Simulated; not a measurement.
A run of the program:

input.yaml

```yaml
crystal:
  lattice:
    - [1.3535998424, 0.7815012334, 4.2296453483]
    - [-1.3535998424, 0.7815012334, 4.2296453483]
    - [0.0, -1.5630024668, 4.2296453483]
  atoms:
    - { symbol: Pt, position: [0.5, 0.5, 0.5] }
    - { symbol: Ni, position: [0.0, 0.0, 0.0], spin: 1.0 }
kpoints:
  mp_grid: { grid: [11, 11, 11] }
scf:
  occupations: { method: fermi_dirac, width: 0.05 }
hamiltonian:
  xc: pbesol
  pseudopotentials: { kind: all_electron, lapw: { basis_error: 0.001 } }
  hubbard:
    sites: [{ species: Ni, l: d, u_eff: 6 }, { species: Pt, l: d, u_eff: 6 }]
    double_counting: fll
    projectors: ortho-atomic
magnetization:
  spin_polarized: true
output:
  forces: true
  stress: true
  eigenvalues: true
  dos: { projected: false, de: 0.1, e_range: [-20, 6] }
  hubbard: {}
```

Potentials or basis: all-electron LAPW, scalar-relativistic.

Command:

```console
$ dft run input.yaml --threads 2 --pin off --max-ram 6144MiB --backend cpu --events-out ev --progress --plain --runs-dir out
```

Hardware: 2 threads of Arm Neoverse V1 (shared host).

Q: Estimate the wall time of this run.

A: It took 4 min on 2 threads of Arm Neoverse V1, with other jobs on the host, peak memory 2.2 GiB. Counts: scf iterations 32, plane waves 299, k points 146, bands 37.
